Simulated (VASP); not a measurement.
# HgS (F-43m) in VASP: settings compared

One crystal, HgS, is run at these levels: PBEsol+D3(BJ), PBE; tasks: relaxation of cell and atoms, single point.

Program: VASP 6.6.1. These are calculated values, not measurements. Logs are shortened: lines on timing, memory, paths and dates and some standing lists are left out, and cuts for length are marked.

## Step 1: Starting point

It takes space group F-43m (No. 216, cubic). The conventional cell has a = 5.852 Å, b = 5.852 Å, c = 5.852 Å, α = 90.00°, β = 90.00°, γ = 90.00°. Hg (site symmetry -43m) has 4 S at 2.53 Å as nearest neighbours. S (site symmetry -43m) has 4 Hg at 2.53 Å as nearest neighbours.

Measurements of this composition are mostly on another form, of space group No. 152.

## Step 2: Relaxation of cell and atoms, PBEsol+D3(BJ)

INCAR

```
SYSTEM = HgS
ALGO = Fast
EDIFF = 1E-6
EDIFFG = -0.01
ENCUT = 600
GGA = PS
IBRION = 2
ISIF = 3
ISMEAR = -1
IVDW = 12
LASPH = .TRUE.
LCHARG = .FALSE.
LREAL = .FALSE.
LWAVE = .FALSE.
NELM = 80
NSW = 60
PREC = Accurate
SIGMA = 0.05
```

KPOINTS

```
k-points
0
G
  8 8 8
  0 0 0
```

POSCAR

```
HgS
1.0
    0.0000000000      2.9258500000      2.9258500000
    2.9258500000      0.0000000000      2.9258500000
    2.9258500000      2.9258500000      0.0000000000
Hg S
1 1
Direct
    0.0000000000      0.0000000000      0.0000000000
    0.7500000000      0.7500000000      0.7500000000
```

Potentials or basis: VASP PAW PBE potentials, release 64 (Hg, S).

Launch:

```bash
$ cat potpaw_PBE.64/Hg/POTCAR potpaw_PBE.64/S/POTCAR > POTCAR
$ mpirun -np 1 vasp_std > vasp.out
```

OUTCAR:

```text
SYSTEM = HgS
   EDIFF = 1E-6
   EDIFFG = -0.01
   ENCUT = 600
   GGA = PS
   IBRION = 2
   ISIF = 3
   ISMEAR = -1
   IVDW = 12
   LASPH = .TRUE.
   LREAL = .FALSE.
   NELM = 80
   NSW = 60
   PREC = Accurate
 IVDW          = 12

 ion  position               nearest neighbor table
   1  0.000  0.000  0.000-   2 2.53   2 2.53   2 2.53   2 2.53
   2  0.750  0.750  0.750-   1 2.53   1 2.53   1 2.53   1 2.53

  LATTYP: Found a face centered cubic cell.
 ALAT       =     5.8517000000

  Lattice vectors:

 A1 = (   0.0000000000,   2.9258500000,   2.9258500000)
 A2 = (   2.9258500000,   0.0000000000,   2.9258500000)
 A3 = (   2.9258500000,   2.9258500000,   0.0000000000)

Analysis of symmetry for initial positions (statically):
=====================================================================
 Subroutine PRICEL returns:
 Original cell was already a primitive cell.

 Routine SETGRP: Setting up the symmetry group for a
 face centered cubic supercell.

 Subroutine GETGRP returns: Found 24 space group operations
 (whereof 24 operations were pure point group operations)
 out of a pool of 48 trial point group operations.

The static configuration has the point symmetry T_d .

Analysis of symmetry for dynamics (positions and initial velocities):
=====================================================================
 Subroutine PRICEL returns:
 Original cell was already a primitive cell.

 Routine SETGRP: Setting up the symmetry group for a
 face centered cubic supercell.

 Subroutine GETGRP returns: Found 24 space group operations
 (whereof 24 operations were pure point group operations)
 out of a pool of 48 trial point group operations.

The dynamic configuration has the point symmetry T_d .

 Subroutine INISYM returns: Found 24 space group operations
 (whereof 24 operations are pure point group operations),
 and found     1 'primitive' translations

----------------------------------------------------------------------------------------

                                     Primitive cell

  volume of cell :      50.0941

  direct lattice vectors                    reciprocal lattice vectors
     0.000000000  2.925850000  2.925850000    -0.170890510  0.170890510  0.170890510
     2.925850000  0.000000000  2.925850000     0.170890510 -0.170890510  0.170890510
     2.925850000  2.925850000  0.000000000     0.170890510  0.170890510 -0.170890510

  length of vectors
     4.137776751  4.137776751  4.137776751     0.295991047  0.295991047  0.295991047

  position of ions in fractional coordinates (direct lattice)
     0.000000000  0.000000000  0.000000000
     0.750000000  0.750000000  0.750000000

  ion indices of the primitive-cell ions
   primitive index   ion index
                 1           1
[... 73 lines left out ...]
   EDIFF  = 0.1E-05   stopping-criterion for ELM
   LREAL  =      F    real-space projection
   EDIFFG = -.1E-01   stopping-criterion for IOM
   NSW    =     60    number of steps for IOM
   IBRION =      2    ionic relax: 0-MD 1-quasi-New 2-CG
   NFREE  =      1    steps in history (QN), initial steepest desc. (CG)
   ISIF   =      3    stress and relaxation
   ISYM   =      2    0-nonsym 1-usesym 2-fastsym
   POTIM  = 0.5000    time-step for ionic-motion
   TEBEG  =    0.0;   TEEND  =   0.0 temperature during run
   PSTRESS=    0.0 pullay stress
   NELECT =      18.0000    total number of electrons
   NUPDOWN=      -1.0000    fix difference up-down
   EMIN   =  10.00;   EMAX   =-10.00  energy-range for DOS
   EFERMI =   0.00;   METHOD = LEGACY
   ISMEAR =    -1;   SIGMA  =   0.05  broadening in eV -4-tet -1-fermi 0-gaus
   EFERMI_NEDOS =   21; number of points for ismear=-14 and -15
   IALGO  =     68    algorithm
   IMIX   =      4    mixing-type and parameters
     AMIX     =   0.40;   BMIX     =  1.00
     AMIX_MAG =   1.60;   BMIX_MAG =  1.00
  volume/ion in A,a.u.               =      25.05       169.03
  Fermi-wavevector in a.u.,A,eV,Ry     =   1.163868  2.199391 18.430288  1.354588
  Thomas-Fermi vector in A             =   2.300412
   LORBIT       =      0    0 simple, 1 ext, 2 COOP (PROOUT), +10 PAW based schemes
   GGA     = PS    functional components
   LHFCALC =     F    Hartree Fock is set to
   AEXX    =    0.0000 exact exchange contribution
   IVDW    =    12    specifies the selected vdW correction
   LEPSILON=     F    determine dielectric tensor
   LRPA    =     F    only Hartree local field effects (RPA)
 conjugate gradient relaxation of ions
 non-spin polarized calculation
 RMM-DIIS sequential band-by-band and
  energy-cutoff  :      600.00
  volume of cell :       50.09
 maximum number of plane-waves:      1700
 NGX is ok and might be reduce to    36
   NGX = 17   NGY = 17   NGZ = 17

--------------------------------------- Ionic step        1  -------------------------------------------

 number of electron      18.0000000 magnetization

 Free energy of the ion-electron system (eV)
  ---------------------------------------------------
  ext. energy  EPLUGINS =         0.00000000
  ---------------------------------------------------
  free energy    TOTEN  =        -5.27414085 eV

  energy without entropy =       -5.27353024  energy(sigma->0) =       -5.27383555

------------------------ aborting loop because EDIFF is reached ----------------------------------------

 Edisp (eV)   -0.57564

 E8    (eV) :    -0.3680
[... 71 lines left out ...]
--------------------------------------- Ionic step        3  -------------------------------------------

 number of electron      18.0000001 magnetization

 Free energy of the ion-electron system (eV)
  ---------------------------------------------------
  ext. energy  EPLUGINS =         0.00000000
  ---------------------------------------------------
  free energy    TOTEN  =        -5.26937513 eV

  energy without entropy =       -5.26877248  energy(sigma->0) =       -5.26907381

 E-fermi :   2.1895     XC(G=0):  -9.5649

 val. band max:        2.1341158187   @ k =   0.0000   0.0000   0.0000
 cond. band min:       2.8839219213   @ k =   0.1250   0.0000   0.0000
 fundamental gap:      0.7498061025
 Fermi energy:         2.1894540945

 k-point     1 :       0.0000    0.0000    0.0000
  band No.  band energies     occupation
      1     -11.2478      2.00000
      2      -5.0629      2.00000
      3      -5.0629      2.00000
      4      -5.0629      2.00000
      5      -4.1207      2.00000
      6      -4.1207      2.00000
      7       1.5946      1.99999
      8       2.1341      1.50305
      9       2.1341      1.50305
     10       2.1341      1.50305
     11       8.0481      0.00000
     12       8.0481      0.00000
     13       8.0481      0.00000
[... 354 lines left out ...]
  band No.  band energies     occupation
      1     -10.5865      2.00000
      2      -4.8001      2.00000
      3      -4.7167      2.00000
      4      -4.2089      2.00000
      5      -4.0932      2.00000
      6      -3.6746      2.00000
      7      -3.1229      2.00000
      8      -0.2456      2.00000
      9       0.5953      2.00000
     10       5.0718      0.00000
     11       7.6327      0.00000
     12       8.6626      0.00000
     13      10.0977      0.00000

 [... further k-points ...]

------------------------ aborting loop because EDIFF is reached ----------------------------------------

 Edisp (eV)   -0.58138

 E8    (eV) :    -0.3717
[... 25 lines left out ...]
  FREE ENERGIE OF THE ION-ELECTRON SYSTEM (eV)
  ---------------------------------------------------
  free  energy   TOTEN  =        -5.8507561149 eV

  energy  without entropy=       -5.8501534603  energy(sigma->0) =       -5.85045479

 reached required accuracy - stopping structural energy minimisation
```

Run time: 30 s. Hardware: 1 thread of Intel Xeon Platinum 8488C (Sapphire Rapids), shared host; peak memory 0.23 GiB.

What came out:

* Free energy: -5.8508 eV
* Relaxed volume: 24.80 Å³/atom
* Relaxed cell: a = 4.124 Å, b = 4.124 Å, c = 4.124 Å, α = 60.00°, β = 60.00°, γ = 60.00°
* Space group after relaxing (to 0.05 Å): F-43m (No. 216)
* Energy gained by relaxing: 0.5 meV/atom
* Ionic steps: 3
* Pressure after relaxing: 0.0 GPa
* Band gap on the k mesh: none (metal or under the smearing width)
* Dispersion energy per atom: -0.291 eV

Step by step:
```csv
step,energy change (eV),largest force (eV/Å),pressure (GPa),volume (Å³)
1,0.0000,0.0000,-0.62,50.09
2,-0.0008,0.0000,0.26,49.40
3,-0.0010,0.0000,0.02,49.60
```

Final structure:
```
Hg S
1.0
     0.00000    2.91620    2.91620
     2.91620    0.00000    2.91620
     2.91620    2.91620    0.00000
Hg S
1 1
Direct
  0.00000 0.00000 0.00000
  0.75000 0.75000 0.75000
```

Caveat: the PAW data sets were made with another functional, which shifts forces and pressure a little; pairwise dispersion overbinds metals, which lowers pressure and volume. Spin-orbit coupling is left out, which matters for the levels of Hg.

## Step 3: Single point, PBE

INCAR

```
SYSTEM = HgS
ALGO = Fast
EDIFF = 1E-6
ENCUT = 520
GGA = PE
ISIF = 2
ISMEAR = 0
LASPH = .TRUE.
LCHARG = .FALSE.
LREAL = .FALSE.
LWAVE = .FALSE.
NELM = 80
PREC = Accurate
SIGMA = 0.020999999999999998
```

KPOINTS is that of step 2.

POSCAR is that of step 2.

Potentials or basis: VASP PAW PBE potentials, release 64 (Hg, S).

Launch:

```bash
$ cat potpaw_PBE.64/Hg/POTCAR potpaw_PBE.64/S/POTCAR > POTCAR
$ mpirun -np 1 vasp_std > vasp.out
```

It took 18 s on 1 thread of Intel Xeon Platinum 8375C at 2.90GHz (Ice Lake), shared host; peak memory 0.18 GiB.

Results (log left out):

| Item | Value |
| --- | --- |
| Free energy | -4.5013 eV |
| Pressure | 4.6 GPa |
| Band gap on the k mesh | none (metal or under the smearing width) |

Levels at points of the mesh, in eV from the Fermi level:
```csv
k point,band 6,band 7,band 8,band 9,band 10,band 11,band 12,band 13
"(0.00, 0.00, 0.00)",-6.20,-0.45,-0.01,-0.01,-0.01,6.02,6.02,6.02
"(0.50, 0.00, 0.00)",-5.79,-5.53,-0.99,-0.99,1.60,6.76,6.76,6.94
"(0.50, 0.50, 0.00)",-5.77,-4.88,-2.35,-2.35,3.22,3.42,8.56,10.26
```

The run has no spin-orbit coupling, so splittings on Hg are missing.
